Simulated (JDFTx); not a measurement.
InAs: equation of state with RPBE

InAs:

```xyz
2
Lattice="0.0000 3.0180 3.0180 3.0180 0.0000 3.0180 3.0180 3.0180 0.0000" Properties=species:S:1:pos:R:3 pbc="T T T"
In    0.0000    0.0000    0.0000
As    4.5270    4.5270    4.5270
```

```json
{
  "Program": "JDFTx 1.7.0 (patched build)",
  "Task": "equation of state",
  "Functional": "RPBE",
  "Potentials or basis": "PseudoDojo-SR-PBE-0.5-standard",
  "Cutoff": "1143 eV",
  "Density cutoff": "9143 eV",
  "k mesh": "8 × 8 × 8",
  "Occupations": "fermi-dirac, width 0.05 eV",
  "Spin": "no spin polarisation"
}
```

The equilibrium volume is 30.68 Å³/atom (rough: see the caveat) and the bulk modulus is 45 GPa (rough).

Energy against volume, from the lowest point:
```
volume (Å³/atom)  energy (meV/atom)
          25.840             134.07
          26.389              98.44
          26.939              68.88
          27.489              44.75
          28.039              25.52
          28.588              10.77
          29.138               0.00
```

Caveat: the minimum lies near or beyond the end of the volumes run; the potentials were made for another functional, which shifts forces and pressure.
